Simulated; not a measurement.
Single points with PBE, PAW, spin-restricted, at the geometries given.

Problem. Rank them by the largest force on an atom, smallest first.
A.
LuBi2IO4 (420 eV, 7×7×3 mesh on the cell that ran, as a rule the primitive one, fermi-dirac 0.1 eV)
```cif
data_structure
_symmetry_space_group_name_H-M 'P4/mmm'
_symmetry_Int_Tables_number 123
_cell_length_a 3.8415
_cell_length_b 3.8415
_cell_length_c 9.4705
_cell_angle_alpha 90.000
_cell_angle_beta 90.000
_cell_angle_gamma 90.000
_cell_volume 139.76
loop_
_atom_site_label
_atom_site_type_symbol
_atom_site_symmetry_multiplicity
_atom_site_Wyckoff_symbol
_atom_site_fract_x
_atom_site_fract_y
_atom_site_fract_z
_atom_site_occupancy
Bi1 Bi 2 h 0.50000 0.50000 0.74280 1
I1 I 1 b 0.00000 0.00000 0.50000 1
O1 O 4 i 0.50000 0.00000 0.86000 1
Lu1 Lu 1 a 0.00000 0.00000 0.00000 1
```
B.
LaSnAu (420 eV, 8×8×5 mesh on the cell that ran, as a rule the primitive one, fermi-dirac 0.1 eV)
```
La Sn Au
1.0
     2.35874    4.08546    0.00000
    -2.35874    4.08546    0.00000
     0.00000    0.00000    7.70048
La Sn Au
2 2 2
Direct
  0.00000 0.00000 0.02326
  0.00000 0.00000 0.52326
  0.66670 0.66660 0.80140
  0.33340 0.33330 0.30140
  0.66670 0.66660 0.22000
  0.33340 0.33330 0.72000
```
C.
LuBi2IO4 (420 eV, 7×7×3 mesh on the cell that ran, as a rule the primitive one, fermi-dirac 0.1 eV)
```cif
data_structure
_symmetry_space_group_name_H-M 'P4/mmm'
_symmetry_Int_Tables_number 123
_cell_length_a 3.8582
_cell_length_b 3.8582
_cell_length_c 9.5118
_cell_angle_alpha 90.000
_cell_angle_beta 90.000
_cell_angle_gamma 90.000
_cell_volume 141.59
loop_
_atom_site_label
_atom_site_type_symbol
_atom_site_symmetry_multiplicity
_atom_site_Wyckoff_symbol
_atom_site_fract_x
_atom_site_fract_y
_atom_site_fract_z
_atom_site_occupancy
Bi1 Bi 2 h 0.50000 0.50000 0.74280 1
I1 I 1 b 0.00000 0.00000 0.50000 1
O1 O 4 i 0.50000 0.00000 0.86000 1
Lu1 Lu 1 a 0.00000 0.00000 0.00000 1
```

Solution. B (0.03 eV/Å), C (0.36 eV/Å), A (0.57 eV/Å).

Origins: LaSnAu, a known structure type with other elements, at an estimated volume; LuBi2IO4, a database entry at a rescaled volume; LuBi2IO4, a database entry at a rescaled volume.

Timing: 3 timed runs behind this (inputs of 6 to 8 atoms) took 64 s to 1.7 min of wall time each, on one thread (processor not recorded). The program was a development build.
